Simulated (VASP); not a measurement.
# V2O5 (Pmn2_1) in VASP: single point with PBE+U

Aim: the single point of V2O5 with PBE+U.

Everything below comes from runs of VASP 6.6.1. Logs are shortened: lines on timing, memory, paths and dates and some standing lists are left out, and cuts for length are marked.

## Step 1: The cell of the first run

Symmetry: Pmn2_1, No. 31, orthorhombic system. Conventional cell: a = 11.480 Å, b = 4.360 Å, c = 3.555 Å, α = 90.00°, β = 90.00°, γ = 90.00°. Around V (site symmetry 1) lie 3 O at 1.60 to 1.76 Å. O (site symmetry 1) is surrounded by 1 V at 1.60 Å. O (site symmetry m) is surrounded by 2 V at 1.76 Å. Around O (site symmetry 1) lie 2 V at 1.74 to 1.92 Å.

Measurements of this composition are mostly on another form, of space group No. 59.

## Step 2: Single point, PBE+U, collinear spin, typed start (parallel moments scaled by 1.5, plain SCF)

INCAR reads:

```
PREC = Accurate
ENCUT = 520
EDIFF = 1E-7
ISMEAR = -1
SIGMA = 0.02
LREAL = False
LASPH = True
NELM = 150
ALGO = Normal
ISIF = 2
LWAVE = False
LCHARG = False
ISPIN = 2
MAGMOM = 3 3 3 3 0 0 0 0 0 0 0 0 0 0
LORBIT = 11
LMAXMIX = 4
LDAU = True
LDAUTYPE = 2
LDAUL = 2 -1
LDAUU = 2.2 0
LDAUJ = 0 0
LDAUPRINT = 1
GGA = PE
NBANDS = 73
```

KPOINTS reads:

```
regular mesh
0
Gamma
  2 3 4
```

POSCAR reads:

```
V2O5
1.0
   11.4800000000      0.0000000000      0.0000000000
    0.0000000000      4.3600000000      0.0000000000
    0.0000000000      0.0000000000      3.5550000000
V O
4 10
Direct
    0.1460000000      0.0900000000      0.0000000000
    0.3540000000      0.9100000000      0.5000000000
    0.8540000000      0.0900000000      0.0000000000
    0.6460000000      0.9100000000      0.5000000000
    0.1550000000      0.4500000000      0.9200000000
    0.3450000000      0.5500000000      0.4200000000
    0.8450000000      0.4500000000      0.9200000000
    0.6550000000      0.5500000000      0.4200000000
    0.5000000000      0.8300000000      0.6100000000
    0.0000000000      0.1700000000      0.1100000000
    0.1950000000      0.0400000000      0.4600000000
    0.3050000000      0.9600000000      0.9600000000
    0.8050000000      0.0400000000      0.4600000000
    0.6950000000      0.9600000000      0.9600000000
```

Potentials or basis: VASP PAW PBE potentials, release 64 (V_sv, O).

The run is started by

```
$ cat potpaw_PBE.64/V_sv/POTCAR potpaw_PBE.64/O/POTCAR > POTCAR
$ mpirun -np 1 vasp_std > vasp.out
```

OUTCAR:

```text
PREC = Accurate
   ENCUT = 520
   EDIFF = 1E-7
   ISMEAR = -1
   LREAL = False
   LASPH = True
   NELM = 150
   ISIF = 2
   ISPIN = 2
   LORBIT = 11
   GGA = PE

 ion  position               nearest neighbor table
   1  0.146  0.090  0.000-   5 1.60  11 1.74  10 1.76  12 1.92  11 2.01
   2  0.354  0.910  0.500-   6 1.60  12 1.74   9 1.76  11 1.92  12 2.01
   3  0.854  0.090  0.000-   7 1.60  13 1.74  10 1.76  14 1.92  13 2.01
   4  0.646  0.910  0.500-   8 1.60  14 1.74   9 1.76  13 1.92  14 2.01
   5  0.155  0.450  0.920-   1 1.60
   6  0.345  0.550  0.420-   2 1.60
   7  0.845  0.450  0.920-   3 1.60
   8  0.655  0.550  0.420-   4 1.60
   9  0.500  0.830  0.610-   2 1.76   4 1.76
  10  0.000  0.170  0.110-   1 1.76   3 1.76
  11  0.195  0.040  0.460-   1 1.74   2 1.92   1 2.01
  12  0.305  0.960  0.960-   2 1.74   1 1.92   2 2.01
  13  0.805  0.040  0.460-   3 1.74   4 1.92   3 2.01
  14  0.695  0.960  0.960-   4 1.74   3 1.92   4 2.01

  LATTYP: Found a simple orthorhombic cell.
 ALAT       =     3.5550000000
 B/A-ratio  =     1.2264416315
 C/A-ratio  =     3.2292545710

  Lattice vectors:

 A1 = (   0.0000000000,   0.0000000000,  -3.5550000000)
 A2 = (   0.0000000000,   4.3600000000,   0.0000000000)
 A3 = (  11.4800000000,   0.0000000000,   0.0000000000)

Analysis of symmetry for initial positions (statically):
=====================================================================
 Subroutine PRICEL returns:
 Original cell was already a primitive cell.

 Routine SETGRP: Setting up the symmetry group for a
 simple orthorhombic supercell.

 Subroutine GETGRP returns: Found  4 space group operations
 (whereof  2 operations were pure point group operations)
 out of a pool of  8 trial point group operations.

The static configuration has the point symmetry C_1h.
 The point group associated with its full space group is C_2v.

Analysis of symmetry for dynamics (positions and initial velocities):
=====================================================================
 Subroutine PRICEL returns:
 Original cell was already a primitive cell.

 Routine SETGRP: Setting up the symmetry group for a
 simple orthorhombic supercell.

 Subroutine GETGRP returns: Found  4 space group operations
 (whereof  2 operations were pure point group operations)
 out of a pool of  8 trial point group operations.

The dynamic configuration has the point symmetry C_1h.
 The point group associated with its full space group is C_2v.

Analysis of structural, dynamic, and magnetic symmetry:
=====================================================================
 Subroutine PRICEL returns:
 Original cell was already a primitive cell.

 Routine SETGRP: Setting up the symmetry group for a
 simple orthorhombic supercell.

 Subroutine GETGRP returns: Found  4 space group operations
 (whereof  2 operations were pure point group operations)
 out of a pool of  8 trial point group operations.

The overall configuration has the point symmetry C_1h.
 The point group associated with its full space group is C_2v.

 Subroutine INISYM returns: Found  4 space group operations
 (whereof  2 operations are pure point group operations),
 and found     1 'primitive' translations

----------------------------------------------------------------------------------------

                                     Primitive cell

  volume of cell :     177.9377

  direct lattice vectors                    reciprocal lattice vectors
    11.480000000  0.000000000  0.000000000     0.087108014  0.000000000  0.000000000
     0.000000000  4.360000000  0.000000000     0.000000000  0.229357798  0.000000000
[... 135 lines left out ...]
 NGX is ok and might be reduce to    90
   NGX = 43   NGY = 17   NGZ = 13

 number of electron     112.0000000 magnetization       0.0000350

atom =   1  type =  1  l = 2

 onsite density matrix

spin component  1
[... 116 lines left out ...]
  o =  0.1888  v =  0.0000  0.0000  0.0000  0.0000  0.0000  0.2367 -0.0042  0.3584 -0.8785 -0.2089      0.0000  0.0000  0.0000  0.0000  0.0000  0.0000  0.0000  0.0000  0.0000  0.0000
  o =  0.1888  v =  0.2367 -0.0042  0.3584 -0.8785 -0.2089  0.0000  0.0000  0.0000  0.0000  0.0000      0.0000  0.0000  0.0000  0.0000  0.0000  0.0000  0.0000  0.0000  0.0000  0.0000
  o =  0.2758  v =  0.0000  0.0000  0.0000  0.0000  0.0000  0.8030 -0.4878 -0.0810  0.2403 -0.2301      0.0000  0.0000  0.0000  0.0000  0.0000  0.0000  0.0000  0.0000  0.0000  0.0000
  o =  0.2758  v =  0.8030 -0.4878 -0.0810  0.2403 -0.2301  0.0000  0.0000  0.0000  0.0000  0.0000      0.0000  0.0000  0.0000  0.0000  0.0000  0.0000  0.0000  0.0000  0.0000  0.0000
  o =  0.2923  v =  0.0000  0.0000  0.0000  0.0000  0.0000 -0.5282 -0.8088  0.1481 -0.0282 -0.2099      0.0000  0.0000  0.0000  0.0000  0.0000  0.0000  0.0000  0.0000  0.0000  0.0000
  o =  0.2923  v = -0.5282 -0.8088  0.1481 -0.0282 -0.2099  0.0000  0.0000  0.0000  0.0000  0.0000      0.0000  0.0000  0.0000  0.0000  0.0000  0.0000  0.0000  0.0000  0.0000  0.0000
  o =  0.3832  v =  0.0042  0.2138  0.8328  0.4117 -0.3019  0.0000  0.0000  0.0000  0.0000  0.0000      0.0000  0.0000  0.0000  0.0000  0.0000  0.0000  0.0000  0.0000  0.0000  0.0000
  o =  0.3832  v =  0.0000  0.0000  0.0000  0.0000  0.0000  0.0042  0.2138  0.8328  0.4117 -0.3019      0.0000  0.0000  0.0000  0.0000  0.0000  0.0000  0.0000  0.0000  0.0000  0.0000
  o =  0.4858  v = -0.1422  0.2491 -0.3865  0.0112 -0.8765  0.0000  0.0000  0.0000  0.0000  0.0000      0.0000  0.0000  0.0000  0.0000  0.0000  0.0000  0.0000  0.0000  0.0000  0.0000
  o =  0.4858  v =  0.0000  0.0000  0.0000  0.0000  0.0000 -0.1422  0.2491 -0.3865  0.0112 -0.8765      0.0000  0.0000  0.0000  0.0000  0.0000  0.0000  0.0000  0.0000  0.0000  0.0000

 number of electron     112.0000000 magnetization      -0.0000677

 Free energy of the ion-electron system (eV)
  ---------------------------------------------------
  ext. energy  EPLUGINS =         0.00000000
  ---------------------------------------------------
  free energy    TOTEN  =      -102.43962077 eV

  energy without entropy =     -102.43962077  energy(sigma->0) =     -102.43962077

 E-fermi :   2.3875     XC(G=0):  -9.7011

 val. band max:        1.9413245706   @ k =   0.0000   0.3333   0.0000
 cond. band min:       3.6196776910   @ k =   0.5000   0.3333   0.5000
 fundamental gap:      1.6783531204
 Fermi energy:         2.3875220688

 spin component 1

 k-point     1 :       0.0000    0.0000    0.0000
  band No.  band energies     occupation
      1     -63.1061      1.00000
      2     -63.1033      1.00000
      3     -63.0912      1.00000
      4     -63.0884      1.00000
      5     -37.1663      1.00000
      6     -37.1136      1.00000
[... 841 lines left out ...]
     67       5.4968      0.00000
     68       5.4968      0.00000
 Fermi energy:         2.3875220688

 spin component 2

 k-point     1 :       0.0000    0.0000    0.0000
  band No.  band energies     occupation
      1     -63.1061      1.00000
      2     -63.1033      1.00000
      3     -63.0912      1.00000
      4     -63.0884      1.00000
      5     -37.1663      1.00000
      6     -37.1136      1.00000
[... 841 lines left out ...]
     67       5.4968      0.00000
     68       5.4968      0.00000
 [bands above 68 left out]

------------------------ aborting loop because EDIFF is reached ----------------------------------------

  FORCE on cell =-STRESS in cart. coord.  units (eV):
  Direction    XX          YY          ZZ          XY          YZ          ZX
  --------------------------------------------------------------------------------------
  -------------------------------------------------------------------------------------
  Total       33.6303007      5.9622410     21.1691339      0.0000000      0.0000000      0.0000000
  in kB      302.8121871     53.6848971    190.6100035      0.0000000      0.0000000      0.0000000
  external PRESSURE =     182.3690293 kB  Pullay stress =       0.0000000 kB

 VOLUME and BASIS-vectors are now :
 -----------------------------------------------------------------------------
  energy-cutoff  :      520.00
  volume of cell :      177.94
      direct lattice vectors                 reciprocal lattice vectors
    11.480000000  0.000000000  0.000000000     0.087108014  0.000000000  0.000000000
     0.000000000  4.360000000  0.000000000     0.000000000  0.229357798  0.000000000
     0.000000000  0.000000000  3.555000000     0.000000000  0.000000000  0.281293952

 POSITION                                       TOTAL-FORCE (eV/Angst)
 -----------------------------------------------------------------------------------
      1.67608      0.39240      0.00000        -0.143001      2.073482     -2.210401
      4.06392      3.96760      1.77750         0.143001     -2.073482     -2.210401
      9.80392      0.39240      0.00000         0.143001      2.073482     -2.210401
      7.41608      3.96760      1.77750        -0.143001     -2.073482     -2.210401
      1.77940      1.96200      3.27060         1.086870      1.688673      0.123937
      3.96060      2.39800      1.49310        -1.086870     -1.688673      0.123937
      9.70060      1.96200      3.27060        -1.086870      1.688673      0.123937
      7.51940      2.39800      1.49310         1.086870     -1.688673      0.123937
      5.74000      3.61880      2.16855        -0.000000      3.649857      0.679672
      0.00000      0.74120      0.39105        -0.000000     -3.649857      0.679672
      2.23860      0.17440      1.63530        -1.855768     -0.476958      1.746629
      3.50140      4.18560      3.41280         1.855768      0.476958      1.746629
      9.24140      0.17440      1.63530         1.855768     -0.476958      1.746629
      7.97860      4.18560      3.41280        -1.855768      0.476958      1.746629
 -----------------------------------------------------------------------------------
    total drift:                                0.000000      0.000000      0.000304

  FREE ENERGIE OF THE ION-ELECTRON SYSTEM (eV)
  ---------------------------------------------------
  free  energy   TOTEN  =      -102.4396207745 eV

  energy  without entropy=     -102.4396207745  energy(sigma->0) =     -102.43962077

 total charge

# of ion       s       p       d       tot
------------------------------------------
    1        2.388   6.431   3.202  12.020
    2        2.388   6.431   3.202  12.020
    3        2.388   6.431   3.202  12.020
    4        2.388   6.431   3.202  12.020
    5        1.609   3.361   0.000   4.971
    6        1.609   3.361   0.000   4.971
    7        1.609   3.361   0.000   4.971
    8        1.609   3.361   0.000   4.971
    9        1.595   3.489   0.000   5.084
   10        1.595   3.489   0.000   5.084
   11        1.581   3.541   0.000   5.122
   12        1.581   3.541   0.000   5.122
   13        1.581   3.541   0.000   5.122
   14        1.581   3.541   0.000   5.122
--------------------------------------------------
tot         25.503  60.308  12.806  98.618

 magnetization (x)

# of ion       s       p       d       tot
------------------------------------------
    1       -0.000  -0.000   0.000   0.000
    2       -0.000  -0.000   0.000   0.000
    3       -0.000  -0.000   0.000   0.000
    4       -0.000  -0.000   0.000   0.000
    5       -0.000  -0.000   0.000  -0.000
    6       -0.000  -0.000   0.000  -0.000
    7       -0.000  -0.000   0.000  -0.000
    8       -0.000  -0.000   0.000  -0.000
    9        0.000  -0.000   0.000  -0.000
   10        0.000  -0.000   0.000  -0.000
   11        0.000   0.000   0.000   0.000
   12        0.000   0.000   0.000   0.000
   13        0.000   0.000   0.000   0.000
   14        0.000   0.000   0.000   0.000
--------------------------------------------------
tot         -0.000   0.000   0.000   0.000
```

Wall time 4.4 min (1 thread of Intel Xeon 6975P-C (Granite Rapids), shared host); peak memory 0.44 GiB.

Results:

| Quantity | Value |
| --- | --- |
| Free energy | -102.4396 eV |
| Pressure | 18.2 GPa |
| Largest force | 3.713 eV/Å |
| Band gap on the k mesh | 1.68 eV, indirect (least direct gap 1.86 eV) |
| Net moment | 0.00 μB per cell |
| Valence electrons inside the program's atomic spheres | V 12.02; O 4.97, 5.08, 5.12 |

Forces in eV/Å, atoms in the order of the input:
```
V   -0.143  2.073 -2.210
V    0.143 -2.073 -2.210
V    0.143  2.073 -2.210
V   -0.143 -2.073 -2.210
O    1.087  1.689  0.124
O   -1.087 -1.689  0.124
O   -1.087  1.689  0.124
O    1.087 -1.689  0.124
O    0.000  3.650  0.680
O    0.000 -3.650  0.680
O   -1.856 -0.477  1.747
O    1.856  0.477  1.747
O    1.856 -0.477  1.747
O   -1.856  0.477  1.747
```

Stress tensor (GPa, compression positive):
```
30.28  0.00  0.00
 0.00  5.37  0.00
 0.00  0.00 19.06
```

Eigenvalues of the final occupation matrices:
```csv
site,spin,trace,eigenvalues
site 1 d,1,1.63,0.19 0.28 0.29 0.38 0.49
site 1 d,2,1.63,0.19 0.28 0.29 0.38 0.49
site 2 d,1,1.63,0.19 0.28 0.29 0.38 0.49
site 2 d,2,1.63,0.19 0.28 0.29 0.38 0.49
site 3 d,1,1.63,0.19 0.28 0.29 0.38 0.49
site 3 d,2,1.63,0.19 0.28 0.29 0.38 0.49
site 4 d,1,1.63,0.19 0.28 0.29 0.38 0.49
site 4 d,2,1.63,0.19 0.28 0.29 0.38 0.49
```

Caveat: the k mesh is coarse (spacing up to 0.48 Å⁻¹), so the values aren't converged; an odd mesh through Γ misses points on the zone boundary, where band edges often lie; forces of over 1 eV/Å show positions far from the minimum, so gaps and moduli don't describe the material at rest.
